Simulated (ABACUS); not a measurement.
AsP under changes of volume

One of the cells (19.561 Å³/atom); the others are scaled copies at fixed shape and fractional positions:

```
CELL_PARAMETERS angstrom
1.84263 1.06384 3.32627
-1.84263 1.06384 3.32627
0.00000 -2.12769 3.32627
ATOMIC_POSITIONS crystal
As 0.77252 0.77252 0.77252
P 0.22748 0.22748 0.22748
```

The cell comes from a database or a generator and needn't be the stable form of this composition.

* Program: ABACUS 3.10.1
* Functional: PBE
* Potentials or basis: PseudoDojo NC SR 0.4.1 PBE standard
* Cutoff: 1361 eV
* Density cutoff: 5442 eV
* Basis: DZP LCAO (the cutoffs set its grid)
* k mesh: 9 × 9 × 9
* Occupations: fermi-dirac, width 0.05 eV
* Spin: no spin polarisation

| volume (Å³/atom) | energy over the lowest point (meV/atom) | pressure (GPa) | largest force (eV/Å) |
| --- | --- | --- | --- |
| 18.388 | 26.21 | 6.6 | 0.626 |
| 18.779 | 12.83 | 4.5 | 0.468 |
| 19.170 | 4.28 | 2.6 | 0.322 |
| 19.561 | 0.16 | 0.9 | 0.187 |
| 19.952 | 0.00 | -0.7 | 0.062 |
| 20.344 | ? | ? | ? |
| 20.735 | 10.18 | -3.4 | 0.162 |

Task: What does the run at 20.344 Å³/atom give?

Result: Energy over the lowest point 3.44 meV/atom; pressure -2.1 GPa; largest force 0.054 eV/Å.

Worked out: A Birch-Murnaghan fit of order 3 (a polynomial in V^(-2/3)) to the other rows has its minimum at 19.77 Å³/atom with B0 = V·E''(V) = 78 GPa and B' = 4.0 at fixed shape and positions, which overstates the stiffness. It gives 3.46 meV/atom at 20.344 Å³/atom, against the run's 3.44, and -dE/dV = -2.1 GPa, against -2.1.

Energies are extrapolated to zero smearing.

Caveats: the atomic orbitals were generated for these runs and aren't a published set; the basis of atomic orbitals isn't converged, which shifts pressures, moduli and gaps.

Run times: 7 timed runs behind this (PBE equation of state; inputs of 2 atoms) took 2.7 to 3.2 s of wall time each (median 2.8 s), on 4 MPI ranks of Intel Xeon 6975P-C (Granite Rapids). Launch command: `OMP_NUM_THREADS=1 mpirun -np 4 abacus > log`. The hosts were shared with other jobs, which can slow a run.
